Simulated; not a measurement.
# Symmetry broken, then relaxed in C

These are results of DFT PBE, scalar-relativistic, plane waves, PAW, not measurements. Settings: plane waves to 420 eV, k-mesh 12×12×2 (Γ-centred), Gaussian smearing 0.05 eV. No spin polarisation. Energies are free energies at this smearing, counted from the undisturbed cell; pressure is positive in compression.

Zero of the scan (relaxed at this level):

```
C
1.0
     2.52048    0.00000    0.00000
    -1.26024    2.18280    0.00000
     0.00000    0.00000   12.42892
C
12
Direct
  0.00000 0.00000 0.18686
  0.00000 0.00000 0.68686
  0.00000 0.00000 0.31314
  0.00000 0.00000 0.81314
  0.33333 0.66667 0.52077
  0.66667 0.33333 0.02077
  0.33333 0.66667 0.97923
  0.66667 0.33333 0.47923
  0.33333 0.66667 0.64509
  0.66667 0.33333 0.14509
  0.33333 0.66667 0.85491
  0.66667 0.33333 0.35491
```

The atoms are displaced (Å, in the unstrained cell):

| atom | ux | uy | uz |
| --- | --- | --- | --- |
| C1 | 0.041 | 0.322 | -0.097 |
| C2 | 0.131 | 0.948 | -0.126 |
| C3 | 0.059 | -0.527 | 0.022 |
| C4 | 0.104 | 0.570 | -0.041 |
| C5 | -0.583 | -0.146 | 0.543 |
| C6 | 0.541 | -0.099 | -0.324 |
| C7 | 0.145 | 0.204 | -0.184 |
| C8 | 0.071 | -0.493 | -0.389 |
| C9 | 0.110 | 0.549 | 0.390 |
| C10 | 0.088 | -0.622 | -0.086 |
| C11 | -0.595 | -0.630 | 0.266 |
| C12 | -0.113 | -0.076 | 0.025 |

The cell is strained by (0.0103, -0.0252, 0.0340, -0.0662, -0.0420, 0.0475) (xx, yy, zz, yz, xz, xy; engineering shear). The atoms are then relaxed in that fixed cell.

Question: How much of the energy do the atoms recover?

Answer: The disturbance cost 3492.7 meV/atom, and 206.6 meV/atom remain in the strained cell. The final space group reads P-1 (tolerance 0.05 Å).

Final structure:

```xyz
12
Lattice="2.5464 0.0598 -0.0529 -1.2214 2.0980 -0.0458 -0.2609 -0.4115 12.8517" Properties=species:S:1:pos:R:3 pbc="T T T"
C    -0.2008    0.5027    2.4066
C     0.2579   -0.0485    8.8136
C    -0.0766    0.3562    4.0053
C     0.3810   -0.1950   10.4121
C     0.1396    1.5535    6.6293
C    -0.3483    2.1074    0.2056
C     1.8530    0.3580   12.5146
C     1.3673    0.9121    6.0906
C     0.2644    1.4080    8.2290
C    -0.1943    1.9579    1.8212
C     1.6993    0.5076   10.8987
C     1.2423    1.0576    4.4911
```

The relaxation, step by step (energy from the first step):

```csv
step,ΔE (meV/atom),largest force component (eV/Å),pressure (GPa)
1,0.0,44.923,n/a
2,-1153.9,12.768,n/a
3,-1745.7,7.022,n/a
4,-2191.4,5.917,n/a
5,-2606.5,5.774,n/a
6,-2953.1,3.643,n/a
7,-3121.7,1.624,n/a
8,-3204.0,1.596,n/a
9,-3262.2,1.895,n/a
10,-3285.8,0.173,n/a
11,-3286.1,0.039,n/a
12,-3286.1,0.005,n/a
```

Cost: 3 runs of about 7.4 core-minutes in all, on Intel Xeon Platinum 8375C (Ice Lake) (shared hosts).